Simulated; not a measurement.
HfBe₁₃: Electrostatic potentials at the Be nuclei

Cell: a computed structure from the Materials Project (it need not be an observed phase), atoms as given.

```cif
data_HfBe13
_symmetry_space_group_name_H-M 'Fm-3c'
_symmetry_Int_Tables_number 226
_cell_length_a 9.9611
_cell_length_b 9.9611
_cell_length_c 9.9611
_cell_angle_alpha 90.000
_cell_angle_beta 90.000
_cell_angle_gamma 90.000
loop_
_atom_site_label
_atom_site_type_symbol
_atom_site_symmetry_multiplicity
_atom_site_Wyckoff_symbol
_atom_site_fract_x
_atom_site_fract_y
_atom_site_fract_z
Hf Hf 8 a 0.2500 0.7500 0.7500
Be3 Be 96 i 0.1162 0.6777 0.5000
Be5 Be 8 b 0.0000 0.5000 0.5000
```

One atom of each set is listed; the run and its k-mesh use a cell of 28 atoms with edges of 7.04, 7.04, 7.04 Å.

Method: Kohn–Sham DFT, PBE, plane waves and PAW, scalar-relativistic, 420 eV cutoff, Γ-centred 5×5×5 k-points, Fermi–Dirac smearing 0.05 eV.

The potential at a nucleus is that of all electrons and the other nuclei. A higher potential binds the core electrons more strongly, so differences between sites of one element are the initial-state part of core-level shifts.

Problem. Rank the Be sites by the potential at the nucleus, lowest first, and give each against the lowest.
A. Be5: 12 Be at 2.12 Å
B. Be3: 10 Be at 2.12–2.32 Å

Solution. A (0.00 V), B (0.79 V).

Time and hardware: the run behind this (28 atoms in its input) took 27 s of wall time on one thread of Arm Neoverse V1. Launch command: `dft run input.yaml --threads 1 --pin off --max-ram 2560MiB --backend cpu --events-out ev --progress --plain --runs-dir out`. The host was shared, and the program was a development build.
